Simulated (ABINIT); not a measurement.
MnIr, 2 atoms in the cell. It takes space group P4/mmm (No. 123, tetragonal). The conventional cell has a = 2.726 Å, b = 2.726 Å, c = 3.643 Å, α = 90.00°, β = 90.00°, γ = 90.00°. Around Ir (site symmetry 4/mmm) lie 8 Mn at 2.65 Å and 4 Ir at 2.73 Å. Around Mn (site symmetry 4/mmm) lie 8 Ir at 2.65 Å and 4 Mn at 2.73 Å. 

```yaml
Program: ABINIT 10.8.3 (patched build)
Task: band structure
Functional: PBEsol
Potentials_or_basis: JTH PAW PBE v2.0
Cutoff: 707 eV
k_mesh: 10 × 10 × 7
Occupations: fermi-dirac, width 0.05 eV
Spin: collinear spin, ferromagnetic start
Starting_moments: "[0.6, 4.0] μB"
Fine-grid_cutoff: 1306.15 eV
```

Potentials or basis: JTH PAW PBE v2.0.

Command:

```sh
$ abinit run.abi > log 2>&1
```

Hardware: 1 thread of Arm Neoverse V1, with other jobs on the host.

Task: Estimate the wall time of this run.

Result: It took 4.5 min on 1 thread of Arm Neoverse V1, with other jobs on the host, peak memory 0.23 GiB. Counts: scf iterations 21, mpi ranks 1, k points 84, bands 21, plane waves 1180.
